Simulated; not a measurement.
The calculation used DFT PBE, scalar-relativistic, plane waves, PAW. All cells share a 420 eV cutoff and Γ-centred k meshes spaced at most about 0.3 Å⁻¹ (about 0.25 or finer for metals, 2π included). No spin polarisation.

These are static total energies at zero pressure.

**Question.** Order these relaxed structures of In2Se3 by energy, lowest first, with the energy over the lowest of them.
A.

```xyz
5
Lattice="2.7713 -5.4960 0.0000 2.7713 5.4960 0.0000 0.0000 0.0000 6.0180" Properties=species:S:1:pos:R:3 pbc="T T T"
In    0.0000    0.0000    0.0000
In    0.0000    0.0000    3.0090
Se    2.7713    0.0000    3.0090
Se    2.7713    2.7433    3.0090
Se    2.7713   -2.7433    3.0090
```

B.

```xyz
5
Lattice="4.0112 0.0000 0.0000 -2.0056 3.4738 0.0000 0.0000 0.0000 10.5859" Properties=species:S:1:pos:R:3 pbc="T T T"
In    2.0056    1.1579    8.7011
In    0.0000    2.3159    1.8848
Se    0.0000    0.0000    0.0000
Se    2.0056    1.1579    3.2281
Se    0.0000    2.3159    7.3578
```

C.

```xyz
5
Lattice="2.0734 1.1971 9.7098 -2.0734 1.1971 9.7098 0.0000 -2.3942 9.7098" Properties=species:S:1:pos:R:3 pbc="T T T"
In    0.0000    0.0000   20.7622
In    0.0000    0.0000    7.3300
Se    0.0000    0.0000   23.2457
Se    0.0000    0.0000   15.7926
Se    0.0000    0.0000   29.0836
```

D.

```xyz
5
Lattice="2.8468 0.0000 0.0000 0.0000 5.9360 0.0000 0.0000 0.0000 8.3178" Properties=species:S:1:pos:R:3 pbc="T T T"
In    0.0000    2.9680    4.1589
In    0.0000    0.0000    4.1589
Se    0.0000    2.9680    1.4310
Se    0.0000    2.9680    6.8869
Se    0.0000    0.0000    0.0000
```

**Answer.** B (0 meV/atom), C (267 meV/atom), A (565 meV/atom), D (766 meV/atom). Forms: B P-3m1; C R3m; A Cmmm; D Pmmm. Counting Se atoms around In (those within 1.25 times the shortest such distance or 1.15 times the sum of covalent radii, 1.27 where that leaves under three; a plus sign parts nearer from farther groups; the shortest distance is added where it exceeds 1.18 times the sum of covalent radii; a slash parts the counts of unlike sites): B has In 3+3; C has In 1+3/3+3; A has In 4/8+8 from 4.1 Å; D has In 2/6+12 from 4.0 Å. Origin: A and D, invented; B, reached from a Materials Project cell (its symmetry changed); C, reached from a cell as deposited in COD. The lowest form computed isn't among them: it has space group P6_1 (No. 169), 31.1 Å³/atom, is reached from a Materials Project cell and lies 49 meV/atom below the best shown.

No dispersion correction is applied, so the spacing and binding between layers, chains or molecules are poorly described (P-3m1, R3m), and this can change margins and order among such cells. Cells relaxed within their symmetry can be saddle points. Some structure types and database cells were kept out of the candidates from the start, so a known form may be missing.
